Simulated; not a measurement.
Runs of the program on InBi. The structure is tetragonal, space group P4/nmm (No. 129). Conventional cell: a = 4.959 Å, b = 4.959 Å, c = 4.840 Å, α = 90.00°, β = 90.00°, γ = 90.00°. Bi (site symmetry 4mm) has 4 In at 3.12 Å as nearest neighbours. In (site symmetry -4m2) has 4 Bi at 3.12 Å and 4 In at 3.51 Å as nearest neighbours.

| task | level | cell | k mesh | cutoff (eV) | points for each segment of the path | gap on the mesh (eV) | pressure (GPa) | relaxed volume (Å³/atom) | largest force (eV/Å) |
| --- | --- | --- | --- | --- | --- | --- | --- | --- | --- |
| single point | PBE | as given | 8 × 8 × 8 | 420 | - | none | 2.1 | - | 0.19 |
| relaxation of cell and atoms | RPBE | relaxed | 6 × 6 × 6 | 420 | - | - | 0.0 | 32.49 | - |
| relaxation of cell and atoms | r2SCAN | relaxed | 6 × 6 × 6 | 500 | - | - | 0.0 | (a) | - |
| relaxation of cell and atoms | PBEsol | relaxed | 6 × 6 × 6 | 420 | - | - | 0.0 | (b) | - |
| band structure | LDA | as given | 6 × 6 × 6 | 420 | 14 | none | -2.3 | - | 0.11 |
| relaxation of cell and atoms | PBE | relaxed | 6 × 6 × 6 | 420 | - | - | 0.0 | 31.13 | 0.01 |
| single point | PBE | as given | 6 × 6 × 6 | 350 | - | none | 2.0 | - | (c) |

Alike in all rows: potentials or basis built-in PAW; no spin polarisation; smearing fermi-dirac 0.05 eV.

**Question.** Estimate the missing entries.

**Answer.** (a) 31.35; (b) 29.17; (c) 0.12.

Caveats: spin-orbit coupling is left out, which moves the levels of the heavy elements; the plane-wave basis is chosen anew once the cell has moved, so the energies of steps on either side of that aren't comparable (some runs); the PAW data sets come from PBE, with cores solved anew for the run's functional, which leaves a small shift of forces and pressure (some runs); the cutoff lies under the one recommended for these potentials (some runs).

A k mesh can miss the band edges, and the runs leave out spin-orbit coupling on Bi, In.

A gap of «none» marks a metal or a gap under the smearing width.

Wall-clock times with 4 atoms in the input: PBE single point (2 runs), 3.5 to 14 s each; PBEsol cell relaxation, 17 s; LDA band structure, 18 s; PBE cell relaxation, 23 s; RPBE cell relaxation, 33 s; r2SCAN cell relaxation, 90 s. They ran on 2 threads of Arm Neoverse V1. Launch command: `dft run input.yaml --threads 2 --pin off --max-ram 5120MiB --backend cpu --events-out ev --progress --plain --runs-dir out`. The times give a sense of scale, and aren't a controlled comparison. The hosts were shared, and the program was a development build.
